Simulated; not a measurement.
Runs of the program on CaF3. The structure is tetragonal, space group I4/mmm (No. 139). The conventional cell has a = 3.799 Å, b = 3.799 Å, c = 6.445 Å, α = 90.00°, β = 90.00°, γ = 90.00°. Ca (site symmetry 4/mmm) has 12 F at 2.49 to 2.69 Å as nearest neighbours. Around F (site symmetry 4/mmm) lie 8 F at 2.49 Å and 4 Ca at 2.69 Å. F (site symmetry -4m2) has 4 Ca at 2.49 Å and 8 F at 2.49 to 2.69 Å as nearest neighbours. The cell comes from a database or a generator and needn't be the stable form of this composition.

```tsv
task	level	cutoff (eV)	points for each segment of the path	gap on the mesh (eV)	pressure (GPa)
band structure	PBEsol	420	14	none	(b)
band structure	LDA	420	14	none	-9.0
band structure	r2SCAN	500	14	none	-3.1
band structure	HSE06	420	4	none	(a)
single point	PBE0	420	-	none	-1.7
single point	r2SCAN0	500	-	none	-4.6
```

Alike in all rows: potentials or basis built-in PAW; no spin polarisation; cell as given; k mesh 6 × 6 × 6; smearing fermi-dirac 0.05 eV; the mesh is coarse, so values aren't converged.

Question: Fill in the values left out.

Answer: (a) -1.3; (b) -3.6.

Caveats: all runs use coarse meshes; an odd number of electrons without spin polarisation forces a metal; a magnetic or distorted state may lie lower; the PAW data sets come from PBE, with cores solved anew for the run's functional, which leaves a small shift of forces and pressure; the thresholds are loose for stress (some runs).

A gap of «none» marks a metal or a gap under the smearing width.

Wall time of the runs with 4 atoms in the input: PBEsol band structure, 1.6 s; LDA band structure, 2 s; r2SCAN band structure, 2.9 s; PBE0 single point, 27 s; r2SCAN0 single point, 42 s; HSE06 band structure, 2.7 min. They ran on 2 threads of Intel Xeon 6975P-C (Granite Rapids). The times give a sense of scale, and aren't a controlled comparison. The hosts were shared with other jobs. The program was a development build.
